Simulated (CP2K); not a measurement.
CdO2, 3 atoms in the cell. The structure is trigonal, space group P-3m1 (No. 164). Conventional cell: a = 3.476 Å, b = 3.476 Å, c = 4.148 Å, α = 90.00°, β = 90.00°, γ = 120.00°. Cd (site symmetry -3m) has 6 O at 2.25 Å as nearest neighbours. O (site symmetry 3m) has 3 Cd at 2.25 Å as nearest neighbours. The cell comes from a database or a generator and needn't be the stable form of this composition.

```yaml
Program: CP2K 2026.2
Task: single point
Functional: PBE
Potentials_or_basis: POTENTIAL_UZH Cd GTH-PBE-q12, O GTH-PBE-q6; TZVP-MOLOPT-PBE-GTH basis
Density_cutoff: 8163 eV
k_mesh: 9 × 9 × 7
Occupations: fermi-dirac, width 0.05 eV
Spin: no spin polarisation
SCF_solver: diagonalisation with k points
Quickstep_method: GPW
EPS_DEFAULT: 1.0E-10
EPS_SCF: 1.0E-6
MAX_SCF: 100
SCF_GUESS: ATOMIC
k_points_reduced_by_the_point_group: yes
Mesh_centred_on_Gamma: yes
CHOLESKY: OFF
EPS_EIGVAL: 1.0E-7
MIXING_METHOD: BROYDEN_MIXING
MIXING_ALPHA: 0.4
NBUFFER: 8
NGRIDS: 4
Basis_sets: Cd TZVP-MOLOPT-PBE-GTH-q12, O TZVP-MOLOPT-PBE-GTH-q6
Potentials: Cd GTH-PBE-q12 of POTENTIAL_UZH, O GTH-PBE-q6 of POTENTIAL_UZH
ADDED_MOS: "[12]"
REL_CUTOFF_Ry: 60 Ry
MIXING_BETA_1/bohr: 1.5 1/bohr
CUTOFF_of_the_grids: 600 Ry
```

Potentials or basis: POTENTIAL_UZH Cd GTH-PBE-q12, O GTH-PBE-q6; TZVP-MOLOPT-PBE-GTH basis.

Command:

```bash
$ OMP_NUM_THREADS=1 cp2k.psmp -i cdo2_scf.inp -o cdo2_scf.out
```

Hardware: 1 thread of Arm Neoverse N1 (shared host).

Q: How long does it take, and how much memory?

A: It took 90 s on 1 thread of Arm Neoverse N1, with other jobs on the host, peak memory 0.34 GiB. Counts: scf iterations 18, k points 69, basis 68, bands 24, force evaluations 1.
